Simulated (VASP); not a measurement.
# CuAu3 (Pm-3m) in VASP: further runs

One crystal, CuAu3, is run at these levels: PBE+D3(BJ); tasks: relaxation of cell and atoms, single point.

Program: VASP 6.6.1. These are calculated values, not measurements. Logs are shortened: lines on timing, memory, paths and dates and some standing lists are left out, and cuts for length are marked.

## (1) Starting point

The structure is cubic, space group Pm-3m (No. 221). The conventional cell has a = 4.013 Å, b = 4.013 Å, c = 4.013 Å, α = 90.00°, β = 90.00°, γ = 90.00°. Around Cu (site symmetry m-3m) lie 12 Au at 2.84 Å. Au (site symmetry 4/mmm) has 4 Cu at 2.84 Å and 8 Au at 2.84 Å as nearest neighbours.

The cell comes from a database or a generator and needn't be the stable form of this composition.

## (2) Relaxation of cell and atoms, PBE+D3(BJ)

INCAR

```
ALGO = Fast
EDIFF = 1E-6
EDIFFG = -0.01
ENCUT = 600
GGA = PE
IBRION = 2
ISIF = 3
ISMEAR = 0
IVDW = 12
LASPH = True
LCHARG = False
LREAL = False
LWAVE = False
NELM = 80
NSW = 100
PREC = Accurate
SIGMA = 0.1
```

KPOINTS

```
k-points
0
Gamma
  12 12 12
```

POSCAR

```
CuAu3
1.0
    4.0129017800      0.0000000000      0.0000000000
    0.0000000000      4.0129017800      0.0000000000
    0.0000000000      0.0000000000      4.0129017800
Cu Au
1 3
Direct
    0.0000000000      0.0000000000      0.0000000000
    0.5000000000      0.5000000000      0.0000000000
    0.5000000000      0.0000000000      0.5000000000
    0.0000000000      0.5000000000      0.5000000000
```

Potentials or basis: VASP PAW PBE potentials, release 64 (Cu, Au).

Launch:

```bash
> cat potpaw_PBE.64/Cu/POTCAR potpaw_PBE.64/Au/POTCAR > POTCAR
> mpirun -np 1 vasp_std > vasp.out
```

OUTCAR:

```text
EDIFF = 1E-6
   EDIFFG = -0.01
   ENCUT = 600
   GGA = PE
   IBRION = 2
   ISIF = 3
   ISMEAR = 0
   IVDW = 12
   LASPH = True
   LREAL = False
   NELM = 80
   NSW = 100
   PREC = Accurate
 IVDW          = 12

 ion  position               nearest neighbor table
   1  0.000  0.000  0.000-   2 2.84   3 2.84   4 2.84   3 2.84   4 2.84   2 2.84   4 2.84   4 2.84
                             2 2.84   3 2.84   3 2.84   2 2.84
   2  0.500  0.500  0.000-   1 2.84   3 2.84   4 2.84   3 2.84   4 2.84   1 2.84   3 2.84   3 2.84
                             1 2.84   4 2.84   4 2.84   1 2.84
   3  0.500  0.000  0.500-   1 2.84   2 2.84   4 2.84   1 2.84   2 2.84   2 2.84   4 2.84   2 2.84
                             1 2.84   4 2.84   1 2.84   4 2.84
   4  0.000  0.500  0.500-   1 2.84   2 2.84   3 2.84   1 2.84   2 2.84   1 2.84   3 2.84   1 2.84
                             2 2.84   3 2.84   2 2.84   3 2.84

  LATTYP: Found a simple cubic cell.
 ALAT       =     4.0129017800

  Lattice vectors:

 A1 = (   4.0129017800,   0.0000000000,   0.0000000000)
 A2 = (   0.0000000000,   4.0129017800,   0.0000000000)
 A3 = (   0.0000000000,   0.0000000000,   4.0129017800)

Analysis of symmetry for initial positions (statically):
=====================================================================
 Subroutine PRICEL returns:
 Original cell was already a primitive cell.

 Routine SETGRP: Setting up the symmetry group for a
 simple cubic supercell.

 Subroutine GETGRP returns: Found 48 space group operations
 (whereof 48 operations were pure point group operations)
 out of a pool of 48 trial point group operations.

The static configuration has the point symmetry O_h .

Analysis of symmetry for dynamics (positions and initial velocities):
=====================================================================
 Subroutine PRICEL returns:
 Original cell was already a primitive cell.

 Routine SETGRP: Setting up the symmetry group for a
 simple cubic supercell.

 Subroutine GETGRP returns: Found 48 space group operations
 (whereof 48 operations were pure point group operations)
 out of a pool of 48 trial point group operations.

The dynamic configuration has the point symmetry O_h .

 Subroutine INISYM returns: Found 48 space group operations
 (whereof 48 operations are pure point group operations),
 and found     1 'primitive' translations

----------------------------------------------------------------------------------------

                                     Primitive cell

  volume of cell :      64.6213

  direct lattice vectors                    reciprocal lattice vectors
     4.012901780  0.000000000  0.000000000     0.249196231  0.000000000  0.000000000
     0.000000000  4.012901780  0.000000000     0.000000000  0.249196231  0.000000000
     0.000000000  0.000000000  4.012901780     0.000000000  0.000000000  0.249196231

  length of vectors
     4.012901780  4.012901780  4.012901780     0.249196231  0.249196231  0.249196231

  position of ions in fractional coordinates (direct lattice)
     0.000000000  0.000000000  0.000000000
     0.500000000  0.500000000  0.000000000
     0.500000000  0.000000000  0.500000000
     0.000000000  0.500000000  0.500000000

  ion indices of the primitive-cell ions
   primitive index   ion index
                 1           1
                 2           2
                 3           3
                 4           4

----------------------------------------------------------------------------------------

 KPOINTS: k-points

Automatic generation of k-mesh.
 Grid dimensions read from file:
 generate k-points for:   12   12   12

 Generating k-lattice:

  Cartesian coordinates                     Fractional coordinates (reciprocal lattice)
     0.020766353  0.000000000  0.000000000     0.083333333  0.000000000  0.000000000
     0.000000000  0.020766353  0.000000000     0.000000000  0.083333333  0.000000000
     0.000000000  0.000000000  0.020766353     0.000000000  0.000000000  0.083333333

  Length of vectors
     0.020766353  0.020766353  0.020766353

  Shift w.r.t. Gamma in fractional coordinates (k-lattice)
     0.000000000  0.000000000  0.000000000

 Subroutine IBZKPT returns following result:
 ===========================================

 Found     84 irreducible k-points:

 Following reciprocal coordinates:
            Coordinates               Weight
  0.000000  0.000000  0.000000      1.000000
  0.083333  0.000000  0.000000      6.000000
  0.166667  0.000000  0.000000      6.000000
  0.250000  0.000000  0.000000      6.000000
  0.333333  0.000000  0.000000      6.000000
  0.416667  0.000000  0.000000      6.000000
[... 16 lines left out ...]
  0.333333  0.333333  0.000000     12.000000
  0.416667  0.333333  0.000000     24.000000
 [... further k-points ...]
   k-points           NKPTS =     84   k-points in BZ     NKDIM =     84   number of bands    NBANDS=     26
   number of dos      NEDOS =    301   number of ions     NIONS =      4
   total plane-waves  NPLWV =  32768
   dimension x,y,z NGX =    32 NGY =   32 NGZ =   32
   dimension x,y,z NGXF=    64 NGYF=   64 NGZF=   64
   ions per type =               1   3
   NGX,Y,Z   is equivalent  to a cutoff of  13.26, 13.26, 13.26 a.u.
   NGXF,Y,Z  is equivalent  to a cutoff of  26.51, 26.51, 26.51 a.u.
 SYSTEM =  unknown system
   PREC   = accura    normal or accurate (medium, high low for compatibility)
   ISTART =      0    job   : 0-new  1-cont  2-samecut
   ICHARG =      2    charge: 1-file 2-atom 10-const
   ISPIN  =      1    spin polarized calculation?
   LNONCOLLINEAR =      F non collinear calculations
   LSORBIT =      F    spin-orbit coupling
   LASPH  =      T    aspherical Exc in radial PAW
   ENCUT  =  600.0 eV  44.10 Ry    6.64 a.u.   8.01  8.01  8.01*2*pi/ulx,y,z
   NELM   =     80;   NELMIN=  2; NELMDL= -5     # of ELM steps
   EDIFF  = 0.1E-05   stopping-criterion for ELM
   LREAL  =      F    real-space projection
   EDIFFG = -.1E-01   stopping-criterion for IOM
   NSW    =    100    number of steps for IOM
   IBRION =      2    ionic relax: 0-MD 1-quasi-New 2-CG
   NFREE  =      1    steps in history (QN), initial steepest desc. (CG)
   ISIF   =      3    stress and relaxation
   ISYM   =      2    0-nonsym 1-usesym 2-fastsym
   POTIM  = 0.5000    time-step for ionic-motion
   TEBEG  =    0.0;   TEEND  =   0.0 temperature during run
   PSTRESS=    0.0 pullay stress
   NELECT =      44.0000    total number of electrons
   NUPDOWN=      -1.0000    fix difference up-down
   EMIN   =  10.00;   EMAX   =-10.00  energy-range for DOS
   EFERMI =   0.00;   METHOD = LEGACY
   ISMEAR =     0;   SIGMA  =   0.10  broadening in eV -4-tet -1-fermi 0-gaus
   EFERMI_NEDOS =   21; number of points for ismear=-14 and -15
   IALGO  =     68    algorithm
   IMIX   =      4    mixing-type and parameters
     AMIX     =   0.40;   BMIX     =  1.00
     AMIX_MAG =   1.60;   BMIX_MAG =  1.00
  volume/ion in A,a.u.               =      16.16       109.02
  Fermi-wavevector in a.u.,A,eV,Ry     =   1.440237  2.721653 28.222315  2.074282
  Thomas-Fermi vector in A             =   2.559003
   LORBIT       =      0    0 simple, 1 ext, 2 COOP (PROOUT), +10 PAW based schemes
   GGA     = PE    functional components
   LHFCALC =     F    Hartree Fock is set to
   AEXX    =    0.0000 exact exchange contribution
   IVDW    =    12    specifies the selected vdW correction
   LEPSILON=     F    determine dielectric tensor
   LRPA    =     F    only Hartree local field effects (RPA)
 conjugate gradient relaxation of ions
 non-spin polarized calculation
 RMM-DIIS sequential band-by-band and
 Gauss-broadening in eV      SIGMA  =   0.10
  energy-cutoff  :      600.00
  volume of cell :       64.62
 maximum number of plane-waves:      2200
   NGX = 17   NGY = 17   NGZ = 17

--------------------------------------- Ionic step        1  -------------------------------------------

 number of electron      44.0000029 magnetization

 Free energy of the ion-electron system (eV)
  ---------------------------------------------------
  ext. energy  EPLUGINS =         0.00000000
  ---------------------------------------------------
  free energy    TOTEN  =       -13.48028643 eV

  energy without entropy =      -13.47449444  energy(sigma->0) =      -13.47739043

------------------------ aborting loop because EDIFF is reached ----------------------------------------

 Edisp (eV)   -2.49417

 E8    (eV) :    -1.1100

  FORCE on cell =-STRESS in cart. coord.  units (eV):
  Direction    XX          YY          ZZ          XY          YZ          ZX
  --------------------------------------------------------------------------------------
  -------------------------------------------------------------------------------------
  Total      -1.10689    -1.10689    -1.10689    -0.00000    -0.00000    -0.00000
  in kB     -27.44347   -27.44347   -27.44347    -0.00000    -0.00000    -0.00000
  external pressure =      -27.44 kB  Pullay stress =        0.00 kB

 VOLUME and BASIS-vectors are now :
 -----------------------------------------------------------------------------
  energy-cutoff  :      600.00
  volume of cell :       64.62
      direct lattice vectors                 reciprocal lattice vectors
     4.012901780  0.000000000  0.000000000     0.249196231  0.000000000  0.000000000
     0.000000000  4.012901780  0.000000000     0.000000000  0.249196231  0.000000000
     0.000000000  0.000000000  4.012901780     0.000000000  0.000000000  0.249196231
[... 127 lines left out ...]
 POSITION                                       TOTAL-FORCE (eV/Angst)
 -----------------------------------------------------------------------------------
      0.00000      0.00000      0.00000        -0.000000     -0.000000      0.000000
      1.99389      1.99389     -0.00000        -0.000000     -0.000000      0.000000
      1.99389     -0.00000      1.99389        -0.000000      0.000000      0.000000
     -0.00000      1.99389      1.99389         0.000000      0.000000      0.000000
 -----------------------------------------------------------------------------------
    total drift:                                0.000000     -0.000000     -0.000000

  FREE ENERGIE OF THE ION-ELECTRON SYSTEM (eV)
  ---------------------------------------------------
  free  energy   TOTEN  =       -15.9849285953 eV

  energy  without entropy=      -15.9791228795  energy(sigma->0) =      -15.98202574

--------------------------------------- Ionic step        5  -------------------------------------------

 number of electron      44.0000030 magnetization

 Free energy of the ion-electron system (eV)
  ---------------------------------------------------
  ext. energy  EPLUGINS =         0.00000000
  ---------------------------------------------------
  free energy    TOTEN  =       -13.44392315 eV

  energy without entropy =      -13.43811581  energy(sigma->0) =      -13.44101948

 E-fermi :   9.1098     XC(G=0): -12.6635

 val. band max:        9.0957001645   @ k =   0.2500   0.1667   0.1667
 cond. band min:       9.1499443390   @ k =   0.1667   0.0833   0.0833
 fundamental gap:      0.0542441745
 Fermi energy:         9.1098049086

 k-point     1 :       0.0000    0.0000    0.0000
  band No.  band energies     occupation
      1      -0.7495      2.00000
      2       1.6712      2.00000
      3       2.4854      2.00000
      4       2.4854      2.00000
      5       2.4854      2.00000
      6       2.6012      2.00000
[... 18 lines left out ...]
     25      15.0229      0.00000
     26      15.0229      0.00000
[... 644 lines left out ...]
      4       3.2721      2.00000
      5       3.4936      2.00000
      6       3.6777      2.00000
[... 18 lines left out ...]
     25      16.2303      0.00000
     26      16.4168      0.00000

 [... further k-points ...]

------------------------ aborting loop because EDIFF is reached ----------------------------------------

 Edisp (eV)   -2.54101

 E8    (eV) :    -1.1312

  FORCE on cell =-STRESS in cart. coord.  units (eV):
  Direction    XX          YY          ZZ          XY          YZ          ZX
  --------------------------------------------------------------------------------------
  -------------------------------------------------------------------------------------
  Total      -0.02325    -0.02325    -0.02325    -0.00000     0.00000    -0.00000
  in kB      -0.58693    -0.58693    -0.58693    -0.00000     0.00000    -0.00000
  external pressure =       -0.59 kB  Pullay stress =        0.00 kB

 VOLUME and BASIS-vectors are now :
 -----------------------------------------------------------------------------
  energy-cutoff  :      600.00
  volume of cell :       63.48
      direct lattice vectors                 reciprocal lattice vectors
     3.989049949 -0.000000000 -0.000000000     0.250686257  0.000000000 -0.000000000
    -0.000000000  3.989049949 -0.000000000     0.000000000  0.250686257  0.000000000
     0.000000000 -0.000000000  3.989049949     0.000000000  0.000000000  0.250686257

 POSITION                                       TOTAL-FORCE (eV/Angst)
 -----------------------------------------------------------------------------------
      0.00000      0.00000      0.00000        -0.000000     -0.000000      0.000000
      1.99452      1.99452     -0.00000        -0.000000     -0.000000      0.000000
      1.99452     -0.00000      1.99452        -0.000000      0.000000      0.000000
     -0.00000      1.99452      1.99452         0.000000      0.000000      0.000000
 -----------------------------------------------------------------------------------
    total drift:                                0.000000     -0.000000     -0.000000

  FREE ENERGIE OF THE ION-ELECTRON SYSTEM (eV)
  ---------------------------------------------------
  free  energy   TOTEN  =       -15.9849306218 eV

  energy  without entropy=      -15.9791232822  energy(sigma->0) =      -15.98202695

 reached required accuracy - stopping structural energy minimisation
```

It took 8.4 min on 1 thread of Intel Xeon Platinum 8559C (Emerald Rapids), shared host; peak memory 0.31 GiB.

Results:

```
Free energy                            : -15.9849 eV
Relaxed volume                         : 15.87 Å³/atom
Relaxed cell                           : a = 3.989 Å, b = 3.989 Å, c = 3.989 Å, α = 90.00°, β = 90.00°, γ = 90.00°
Space group after relaxing (to 0.05 Å) : Pm-3m (No. 221)
Energy gained by relaxing              : 2.6 meV/atom
Ionic steps                            : 5
Pressure after relaxing                : -0.1 GPa
Band gap on the k mesh                 : none (metal or under the smearing width)
Dispersion energy per atom             : -0.635 eV
```

Step by step:
```csv
step,energy change (eV),largest force (eV/Å),pressure (GPa),volume (Å³)
1,0.0000,0.0000,-2.74,64.62
2,0.0058,0.0000,2.66,62.07
3,-0.0103,0.0000,-0.36,63.61
4,-0.0105,0.0000,0.17,63.42
5,-0.0105,0.0000,-0.06,63.48
```

Final structure:
```cif
data_structure
_symmetry_space_group_name_H-M 'P 1'
_symmetry_Int_Tables_number 1
_cell_length_a 3.9890
_cell_length_b 3.9890
_cell_length_c 3.9890
_cell_angle_alpha 90.000
_cell_angle_beta 90.000
_cell_angle_gamma 90.000
_cell_volume 63.48
loop_
_atom_site_label
_atom_site_type_symbol
_atom_site_fract_x
_atom_site_fract_y
_atom_site_fract_z
_atom_site_occupancy
Cu1 Cu 0.00000 0.00000 0.00000 1
Au1 Au 0.50000 0.50000 0.00000 1
Au2 Au 0.50000 0.00000 0.50000 1
Au3 Au 0.00000 0.50000 0.50000 1
```

Caveat: pairwise dispersion overbinds metals, which lowers pressure and volume. The run has no spin-orbit coupling, so splittings on Au are missing.

## (3) Single point, PBE+D3(BJ)

INCAR

```
SYSTEM = CuAu3
  PREC = Accurate
  ENCUT = 520
  EDIFF = 1E-7
  ISMEAR = 0
  SIGMA = 0.1
  LREAL = .False.
  LASPH = .True.
  NELM = 60
  ALGO = Fast
  ISIF = 2
  LWAVE = .False.
  LCHARG = .False.
  GGA = PE
  IVDW = 12
  NBANDS = 30
```

KPOINTS

```
regular mesh
0
Gamma
  4 4 4
  0 0 0
```

POSCAR is that of step 2.

Potentials or basis: VASP PAW PBE potentials, release 64 (Cu, Au).

Launch:

```bash
> cat potpaw_PBE.64/Cu/POTCAR potpaw_PBE.64/Au/POTCAR > POTCAR
> mpirun -np 1 vasp_std > vasp.out
```

Run time: 41 s. Hardware: 1 thread of Intel Xeon Platinum 8559C (Emerald Rapids), shared host; peak memory 0.17 GiB.

The run converged. Its results:

```
Free energy                : -15.8945 eV
Pressure                   : -3.0 GPa
Band gap on the k mesh     : none (metal or under the smearing width)
Dispersion energy per atom : -0.624 eV
```

Levels at points of the mesh, in eV from the Fermi level:
| k point | band 19 | band 20 | band 21 | band 22 | band 23 | band 24 | band 25 | band 26 |
| --- | --- | --- | --- | --- | --- | --- | --- | --- |
| (0.00, 0.00, 0.00) | -1.42 | -1.42 | -1.42 | 1.17 | 1.17 | 1.17 | 5.85 | 5.85 |
| (0.50, 0.00, 0.00) | -2.04 | -1.85 | -1.49 | -1.41 | 5.23 | 5.54 | 5.96 | 5.96 |
| (0.50, 0.50, 0.00) | -2.08 | -2.08 | -0.71 | -0.13 | -0.02 | -0.02 | 8.34 | 8.87 |
| (0.50, 0.50, 0.50) | -1.57 | -1.57 | -0.91 | -0.84 | -0.84 | -0.84 | 2.96 | 2.96 |

Caveat: the k mesh is coarse (spacing up to 0.39 Å⁻¹), so the values aren't converged; pairwise dispersion overbinds metals, which lowers pressure and volume.

## (4) Single point, PBE+D3(BJ)

This run uses another cell than the first one, of 15.88 Å³/atom, 0.983 times its volume.

INCAR

```
SYSTEM = CuAu3
ALGO = Fast
EDIFF = 1E-6
ENCUT = 520
GGA = PE
ISIF = 2
ISMEAR = 0
IVDW = 12
LASPH = .True.
LCHARG = .True.
LELF = .True.
LREAL = .False.
LVHAR = .True.
LWAVE = .False.
NBANDS = 30
NELM = 80
PREC = Accurate
SIGMA = 0.1
```

KPOINTS

```
k-points
0
Gamma
  12 12 12
  0 0 0
```

POSCAR

```
CuAu3
1.0
    3.9895630926      0.0000000000      0.0000000000
    0.0000000000      3.9895630926      0.0000000000
    0.0000000000      0.0000000000      3.9895630926
Cu Au
1 3
Direct
    0.0000000000      0.0000000000      0.0000000000
    0.5000000000      0.5000000000      0.0000000000
    0.5000000000      0.0000000000      0.5000000000
    0.0000000000      0.5000000000      0.5000000000
```

Launch:

```bash
> cat potpaw_PBE.64/Cu/POTCAR potpaw_PBE.64/Au/POTCAR > POTCAR
> mpirun -np 1 vasp_std > vasp.out
```

Run time: 98 s. Hardware: 1 thread of Intel Xeon Platinum 8559C (Emerald Rapids), shared host; peak memory 0.27 GiB.

It converged, with:

```yaml
Free_energy: -15.9846 eV
Pressure: -0.7 GPa
Band_gap_on_the_k_mesh: none (metal or under the smearing width)
Dispersion_energy_per_atom: -0.635 eV
```

Levels at points of the mesh, in eV from the Fermi level:
```tsv
k point	band 18	band 19	band 20	band 21	band 22	band 23	band 24	band 25	band 26	band 27
(0.00, 0.00, 0.00)	-1.56	-1.47	-1.47	-1.47	1.04	1.04	1.04	5.91	5.91	6.75
(0.50, 0.00, 0.00)	-2.27	-2.11	-1.92	-1.56	-1.47	5.24	5.59	5.94	5.94	6.43
(0.50, 0.50, 0.00)	-2.17	-2.16	-2.16	-0.75	-0.19	-0.07	-0.07	8.34	8.91	9.15
(0.50, 0.50, 0.50)	-1.66	-1.63	-1.63	-1.05	-1.00	-1.00	-1.00	2.98	2.98	2.98
```

Caveat: pairwise dispersion overbinds metals, which lowers pressure and volume. Spin-orbit coupling is left out, which matters for the levels of Au.

## (5) The runs side by side

| task | cell | k mesh | cutoff (eV) | mesh quality | gap on the mesh (eV) | pressure (GPa) |
| --- | --- | --- | --- | --- | --- | --- |
| relaxation of cell and atoms | relaxed | 12 × 12 × 12 | 600 | not flagged | none | -0.1 |
| single point | Pm-3m, 16.16 Å³/atom | 4 × 4 × 4 | 520 | coarse | none | -3.0 |
| single point | Pm-3m, 15.88 Å³/atom | 12 × 12 × 12 | 520 | not flagged | none | -0.7 |

Alike in all rows: level PBE+D3(BJ); potentials or basis VASP PAW PBE potentials, release 64 (Cu, Au); no spin polarisation; smearing gaussian 0.1 eV.

Caveats: some runs use coarse meshes; pairwise dispersion overbinds metals, which lowers pressure and volume.

Total energies depend on the potentials used, so only differences within one code and one set of settings carry meaning.
